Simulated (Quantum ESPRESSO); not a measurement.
# MnI2 (P-3m1) in Quantum ESPRESSO: settings compared, part 3 of 4

Quantum ESPRESSO 7.5. The steps go on from the part before.

### 4 Dielectric tensor, LDA, collinear spin, ferromagnetic start

pw.in reads:

```
&CONTROL
  calculation = 'scf'
  prefix = 'pwscf'
  outdir = './tmp'
  pseudo_dir = './pseudo'
  tprnfor = .true.
  tstress = .true.
  disk_io = 'low'
/
&SYSTEM
  ibrav = 0
  celldm(1) = 8
  nat = 3
  ntyp = 2
  ecutwfc = 45
  ecutrho = 360
  nbnd = 25
  occupations = 'smearing'
  smearing = 'fd'
  degauss = 0.00367493
  nspin = 2
  starting_magnetization(1) = 0
  starting_magnetization(2) = 0.2667
/
&ELECTRONS
  conv_thr = 6d-10
  electron_maxstep = 120
  mixing_beta = 0.3
/
ATOMIC_SPECIES
I    126.9045 i_lda_v1.uspp.F.UPF
Mn    54.9380 mn_lda_v1.5.uspp.F.UPF
CELL_PARAMETERS alat
  0.9826575848054   0.0000000000000   0.0000000000000
 -0.4913287924027   0.8510064316527   0.0000000000000
  0.0000000000000   0.0000000000000   1.6109915212435
ATOMIC_POSITIONS crystal
I      0.6666666667    0.3333333333    0.7500000000
I      0.3333333333    0.6666666667    0.2500000000
Mn     0.0000000000    0.0000000000    0.0000000000
K_POINTS automatic
6 6 4 0 0 1
```

gamma.in reads:

```
&CONTROL
  calculation = 'bands'
  prefix = 'pwscf'
  outdir = './tmp'
  pseudo_dir = './pseudo'
  disk_io = 'low'
  verbosity = 'high'
/
&SYSTEM
  ibrav = 0
  celldm(1) = 8
  nat = 3
  ntyp = 2
  ecutwfc = 45
  ecutrho = 360
  nbnd = 25
  occupations = 'smearing'
  smearing = 'fd'
  degauss = 0.00367493
  nspin = 2
  starting_magnetization(1) = 0
  starting_magnetization(2) = 0.2667
/
&ELECTRONS
  conv_thr = 1d-08
  electron_maxstep = 120
  mixing_beta = 0.3
  diago_full_acc = .true.
  startingwfc = 'random'
/
ATOMIC_SPECIES
I    126.9045 i_lda_v1.uspp.F.UPF
Mn    54.9380 mn_lda_v1.5.uspp.F.UPF
CELL_PARAMETERS alat
  0.9826575848054   0.0000000000000   0.0000000000000
 -0.4913287924027   0.8510064316527   0.0000000000000
  0.0000000000000   0.0000000000000   1.6109915212435
ATOMIC_POSITIONS crystal
I      0.6666666667    0.3333333333    0.7500000000
I      0.3333333333    0.6666666667    0.2500000000
Mn     0.0000000000    0.0000000000    0.0000000000
K_POINTS crystal
1
0.0 0.0 0.0 1
```

scf2.in reads:

```
&CONTROL
  calculation = 'scf'
  prefix = 'pwscf'
  outdir = './tmp'
  pseudo_dir = './pseudo'
  tprnfor = .true.
  tstress = .true.
  disk_io = 'low'
/
&SYSTEM
  ibrav = 0
  celldm(1) = 8
  nat = 3
  ntyp = 2
  ecutwfc = 45
  ecutrho = 360
  nbnd = 25
  occupations = 'fixed'
  nspin = 2
  starting_magnetization(1) = 0
  starting_magnetization(2) = 0.2667
  tot_magnetization = 5
/
&ELECTRONS
  conv_thr = 1d-13
  electron_maxstep = 120
  mixing_beta = 0.3
  startingpot = 'file'
/
ATOMIC_SPECIES
I    126.9045 i_lda_v1.uspp.F.UPF
Mn    54.9380 mn_lda_v1.5.uspp.F.UPF
CELL_PARAMETERS alat
  0.9826575848054   0.0000000000000   0.0000000000000
 -0.4913287924027   0.8510064316527   0.0000000000000
  0.0000000000000   0.0000000000000   1.6109915212435
ATOMIC_POSITIONS crystal
I      0.6666666667    0.3333333333    0.7500000000
I      0.3333333333    0.6666666667    0.2500000000
Mn     0.0000000000    0.0000000000    0.0000000000
K_POINTS automatic
6 6 4 0 0 1
```

ph.in reads:

```
dielectric of MnI2
&INPUTPH
  prefix = 'pwscf'
  outdir = './tmp'
  tr2_ph = 1d-18
  fildyn = 'dyn'
  niter_ph = 90
  alpha_mix(1) = 0.7
  epsil = .true.
  trans = .false.
  zeu = .true.
/
0.0000000000 0.0000000000 0.0000000000
```

Potentials or basis: GBRV 1.5 LDA.

Command:

```console
$ OMP_NUM_THREADS=1 pw.x -in pw.in > pw.out
$ OMP_NUM_THREADS=1 pw.x -in gamma.in > gamma.out
$ OMP_NUM_THREADS=1 pw.x -in scf2.in > scf2.out
$ OMP_NUM_THREADS=1 ph.x -in ph.in > ph.out
```

pw.out:

```text
This program is part of the open-source Quantum ESPRESSO suite
     for quantum simulation of materials; please cite
[... 9 lines left out ...]
     --------------------
     sticks:   dense  smooth     PW     G-vecs:    dense   smooth      PW
     Sum        1531     769    223                79643    28195    4499

     Using Slab Decomposition

     bravais-lattice index     =            0
     lattice parameter (alat)  =       8.0000  a.u.
     unit-cell volume          =     689.7604 (a.u.)^3
     number of atoms/cell      =            3
     number of atomic types    =            2
     number of electrons       =        29.00
     number of Kohn-Sham states=           25
     kinetic-energy cutoff     =      45.0000  Ry
     charge density cutoff     =     360.0000  Ry
     scf convergence threshold =      6.0E-10
     mixing beta               =       0.3000
     number of iterations used =            8  plain     mixing
     Exchange-correlation=  SLA  PZ   NOGX NOGC
                           (   1   1   0   0   0   0   0)

     celldm(1)=   8.000000  celldm(2)=   0.000000  celldm(3)=   0.000000
     celldm(4)=   0.000000  celldm(5)=   0.000000  celldm(6)=   0.000000

     crystal axes: (cart. coord. in units of alat)
               a(1) = (   0.982658   0.000000   0.000000 )
               a(2) = (  -0.491329   0.851006   0.000000 )
               a(3) = (   0.000000   0.000000   1.610992 )

     reciprocal axes: (cart. coord. in units 2 pi/alat)
               b(1) = (  1.017648  0.587540 -0.000000 )
               b(2) = (  0.000000  1.175079  0.000000 )
               b(3) = (  0.000000 -0.000000  0.620736 )

     PseudoPot. # 1 for I  read from file:
     i_lda_v1.uspp.F.UPF
     Pseudo is Ultrasoft + core correction, Zval =  7.0
     Generated by new atomic code, or converted to UPF format
     Using radial grid of  893 points,  6 beta functions with:
                l(1) =   0
                l(2) =   0
                l(3) =   1
                l(4) =   1
                l(5) =   2
                l(6) =   2
     Q(r) pseudized with  8 coefficients,  rinner =    1.500   1.500   1.500
                                                       1.500   1.500

     PseudoPot. # 2 for Mn read from file:
     mn_lda_v1.5.uspp.F.UPF
     Pseudo is Ultrasoft + core correction, Zval = 15.0
     Generated by new atomic code, or converted to UPF format
     Using radial grid of  859 points,  6 beta functions with:
                l(1) =   0
                l(2) =   0
                l(3) =   1
                l(4) =   1
                l(5) =   2
                l(6) =   2
     Q(r) pseudized with  8 coefficients,  rinner =    0.950   0.950   0.950
                                                       0.950   0.950

     atomic species   valence    mass     pseudopotential
     I                 7.00   126.90450     I ( 1.00)
     Mn               15.00    54.93800     Mn( 1.00)

     Starting magnetic structure
     atomic species   magnetization
     I               0.000
     Mn              0.267

     12 Sym. Ops., with inversion, found

   Cartesian axes

     site n.     atom                  positions (alat units)
         1        I      tau(   1) = (   0.4913288   0.2836688   1.2082436  )
         2        I      tau(   2) = (  -0.0000000   0.5673376   0.4027479  )
         3        Mn     tau(   3) = (   0.0000000   0.0000000   0.0000000  )

     number of k points=    20  Fermi-Dirac smearing, width (Ry)=  0.0037
                       cart. coord. in units 2pi/alat
        k(    1) = (   0.0000000   0.0000000   0.0775920), wk =   0.0138889
        k(    2) = (   0.0000000   0.0000000   0.2327759), wk =   0.0138889
        k(    3) = (   0.0000000   0.1958465   0.0775920), wk =   0.0416667
        k(    4) = (   0.0000000   0.1958465   0.2327759), wk =   0.0416667
        k(    5) = (   0.0000000   0.3916931   0.0775920), wk =   0.0416667
        k(    6) = (   0.0000000   0.3916931   0.2327759), wk =   0.0416667
[... 12 lines left out ...]
        k(   19) = (  -0.1696081   0.4896164  -0.0775920), wk =   0.0833333
        k(   20) = (  -0.1696081   0.4896164  -0.2327759), wk =   0.0833333

     Dense  grid:    79643 G-vectors     FFT dimensions: (  48,  48,  80)

     Smooth grid:    28195 G-vectors     FFT dimensions: (  36,  36,  60)

     Check: negative core charge=   -0.000004
     Generating pointlists ...
     new r_m :   0.2870 (alat units)  2.2960 (a.u.) for type    1
     new r_m :   0.2870 (alat units)  2.2960 (a.u.) for type    2

     Initial potential from superposition of free atoms

     starting charge      28.4997, renormalised to      29.0000
     Starting wfcs are   21 randomized atomic wfcs +    4 random wfcs

     Self-consistent Calculation

     iteration #  1     ecut=    45.00 Ry     beta= 0.30
     Davidson diagonalization with overlap
     ethr =  1.00E-02,  avg # of iterations =  5.5

     Threshold (ethr) on eigenvalues was too large:
     Diagonalizing with lowered threshold

     Davidson diagonalization with overlap
     ethr =  6.14E-04,  avg # of iterations =  1.9

     total energy              =    -340.56225436 Ry
     estimated scf accuracy    <       0.19963712 Ry

     total magnetization       =     5.00 Bohr mag/cell
     absolute magnetization    =     5.00 Bohr mag/cell

     iteration #  2     ecut=    45.00 Ry     beta= 0.30
     Davidson diagonalization with overlap
     ethr =  6.88E-04,  avg # of iterations =  2.0

     total energy              =    -340.59884837 Ry
     estimated scf accuracy    <       0.03790728 Ry

     total magnetization       =     5.00 Bohr mag/cell
     absolute magnetization    =     5.00 Bohr mag/cell
[... 89 lines left out ...]
     total energy              =    -340.61001528 Ry
     estimated scf accuracy    <       0.00000001 Ry

     total magnetization       =     5.00 Bohr mag/cell
     absolute magnetization    =     5.00 Bohr mag/cell

     iteration # 11     ecut=    45.00 Ry     beta= 0.30
     Davidson diagonalization with overlap
     ethr =  3.85E-11,  avg # of iterations =  2.0

     negative rho (up, down):  0.000E+00 2.731E-04

     Magnetic moment per site  (integrated on atomic sphere of radius R)
     atom   1 (R=0.287)  charge=  4.7071  magn=  0.1115
     atom   2 (R=0.287)  charge=  4.7071  magn=  0.1115
     atom   3 (R=0.287)  charge= 13.6133  magn=  4.4483

     End of self-consistent calculation

 ------ SPIN UP ------------

          k = 0.0000 0.0000 0.0776 (  3513 PWs)   bands (ev):

   -76.1000 -45.1960 -45.1960 -45.1854  -8.3899  -7.7266  -0.0104   1.3364
     1.3364   2.1205   2.1205   2.3122   3.5629   3.6894   3.6894   4.4986
     4.4986   7.2807   8.4937  10.6091  10.6091  12.3605  13.1404  13.1499
    13.1499

          k = 0.0000 0.0000 0.2328 (  3574 PWs)   bands (ev):

   -76.1000 -45.1961 -45.1961 -45.1855  -8.2577  -7.8959   0.5214   1.3493
     1.3493   2.1197   2.1197   2.2400   2.6240   3.5927   3.5927   4.6059
     4.6059   8.1954   8.5789  10.4565  10.4565  11.9116  12.3974  12.6896
    12.6896

          k = 0.0000 0.1958 0.0776 (  3533 PWs)   bands (ev):

   -76.1000 -45.1963 -45.1961 -45.1854  -8.2512  -7.6655   0.1892   1.2164
     1.3654   1.8207   2.0588   2.2143   2.8581   3.4960   3.5413   4.0234
     4.3975   8.0103   9.2878  10.1215  11.0987  11.7869  12.0976  12.7780
    13.0885
[... 108 lines left out ...]
   -76.1000 -45.1969 -45.1964 -45.1853  -7.7144  -7.5344   0.2178   0.9094
     1.2812   1.4505   1.5592   1.9590   2.3349   2.4221   2.7612   3.8913
     4.1173   7.7031   9.8910  10.3547  10.9316  11.1462  12.6761  13.4924
    15.0546

          k =-0.1696 0.4896-0.2328 (  3518 PWs)   bands (ev):

   -76.1000 -45.1970 -45.1964 -45.1853  -7.6598  -7.5885   0.1782   0.6623
     1.3184   1.5262   1.6077   2.0476   2.3400   2.5266   2.6333   3.9856
     4.3481   7.8760   9.2129  10.4378  10.7260  10.9889  12.7148  13.4032
    13.8757

 ------ SPIN DOWN ----------

          k = 0.0000 0.0000 0.0776 (  3513 PWs)   bands (ev):

   -71.3831 -40.6227 -40.6227 -40.6101  -8.2469  -7.6125   0.3995   2.8820
     2.8820   3.6933   3.8465   3.8465   5.7937   5.7937   5.8593   6.7701
     6.7701   7.8842   8.8567  11.2487  11.2487  12.9810  13.6294  13.7384
    13.7384

          k = 0.0000 0.0000 0.2328 (  3574 PWs)   bands (ev):

   -71.3831 -40.6228 -40.6228 -40.6102  -8.1132  -7.7810   1.0231   2.5894
     2.9413   2.9413   3.7463   3.7463   5.7894   5.7894   5.8775   6.8562
     6.8562   8.8227   9.0774  11.0993  11.0993  12.3253  12.6169  13.2254
    13.2254

          k = 0.0000 0.1958 0.0776 (  3533 PWs)   bands (ev):

   -71.3831 -40.6231 -40.6228 -40.6101  -8.1129  -7.5502   0.5993   2.3533
     2.6591   2.7868   3.5964   3.6830   5.7373   5.9737   6.0653   6.5872
     6.6811   8.7240   9.6977  10.6690  11.8019  12.1040  12.7283  13.1599
    13.5419
[... 108 lines left out ...]
   -71.3830 -40.6241 -40.6233 -40.6099  -7.5961  -7.4136   0.6752   1.2379
     2.0171   2.1286   2.5552   2.7711   5.8350   6.1033   6.1614   6.6084
     6.8388   8.5372  10.3346  10.8523  11.4104  11.6704  13.0235  13.7190
    15.3710

          k =-0.1696 0.4896-0.2328 (  3518 PWs)   bands (ev):

   -71.3830 -40.6241 -40.6233 -40.6099  -7.5420  -7.4675   0.6291   0.9555
     2.0497   2.3098   2.7096   2.9110   5.8027   6.0914   6.1598   6.6409
     6.9534   8.6942   9.6182  10.9720  11.1232  11.5315  13.0701  13.8045
    14.2208

     the Fermi energy is     5.0363 ev

!    total energy              =    -340.61001528 Ry
     estimated scf accuracy    <          3.3E-10 Ry
     smearing contrib. (-TS)   =      -0.00000083 Ry
     internal energy E=F+TS    =    -340.61001444 Ry

     The total energy is F=E-TS. E is the sum of the following terms:
     one-electron contribution =    -205.29354227 Ry
     hartree contribution      =     110.68915301 Ry
     xc contribution           =    -121.17032885 Ry
     ewald contribution        =    -124.83529634 Ry

     total magnetization       =     5.00 Bohr mag/cell
     absolute magnetization    =     5.00 Bohr mag/cell

     convergence has been achieved in  11 iterations

     negative rho (up, down):  0.000E+00 2.731E-04

     Forces acting on atoms (cartesian axes, Ry/au):

     atom    1 type  1   force =    -0.00000000    0.00000000    0.02552040
     atom    2 type  1   force =     0.00000000    0.00000000   -0.02552040
     atom    3 type  2   force =     0.00000000   -0.00000000    0.00000000

     Total force =     0.036091     Total SCF correction =     0.000019

     Computing stress (Cartesian axis) and pressure

     negative rho (up, down):  0.000E+00 2.731E-04
          total   stress  (Ry/bohr**3)                   (kbar)     P=      -40.29
  -0.00027248  -0.00000000   0.00000000          -40.08       -0.00        0.00
  -0.00000000  -0.00027248   0.00000000           -0.00      -40.08        0.00
   0.00000000   0.00000000  -0.00027666            0.00        0.00      -40.70

=------------------------------------------------------------------------------=
   JOB DONE.
=------------------------------------------------------------------------------=
```

It took 39 min on 1 thread of Intel Xeon at 2.50GHz (Skylake/Cascade Lake), shared host; peak memory 0.38 GiB.

Results:

```
Free energy                                           : -4634.2353 eV
Pressure                                              : -4.0 GPa
Largest force                                         : 0.656 eV/Å
Net moment                                            : 5.00 μB per cell
Absolute moment                                       : 5.00 μB per cell
Site moments                                          : I +0.11; Mn +4.45 μB
Valence electrons inside the program's atomic spheres : I 4.71; Mn 13.61
Electronic dielectric tensor (diagonal)               : 6.42, 6.42, 4.94
Born charges (mean of the diagonal)                   : I -1.27; Mn +2.48 e
```

Forces on the atoms (eV/Å):
```
I    0.000  0.000  0.656
I    0.000  0.000 -0.656
Mn   0.000  0.000  0.000
```

Electronic dielectric tensor:
```
6.42 0.00 0.00
0.00 6.42 0.00
0.00 0.00 4.94
```

Born effective charge tensors (e):
atom 1, I
```
-1.53  0.00  0.00
 0.00 -1.53  0.00
 0.00  0.00 -0.74
```
atom 2, I
```
-1.53  0.00  0.00
 0.00 -1.53  0.00
 0.00  0.00 -0.74
```
atom 3, Mn
```
2.98 0.00 0.00
0.00 2.98 0.00
0.00 0.00 1.48
```

Caveat: the mesh is thin for the dielectric tensor, Born charges and intensities, which usually come out too large; the cell is more than 3 GPa from zero pressure, which shifts response properties; the Born charges break their sum rule by 0.05 e, a sign of too thin a mesh; the cell's inner coordinates are idealised or old, which leaves forces on the atoms.

(Part 3 of 4 ends here.)
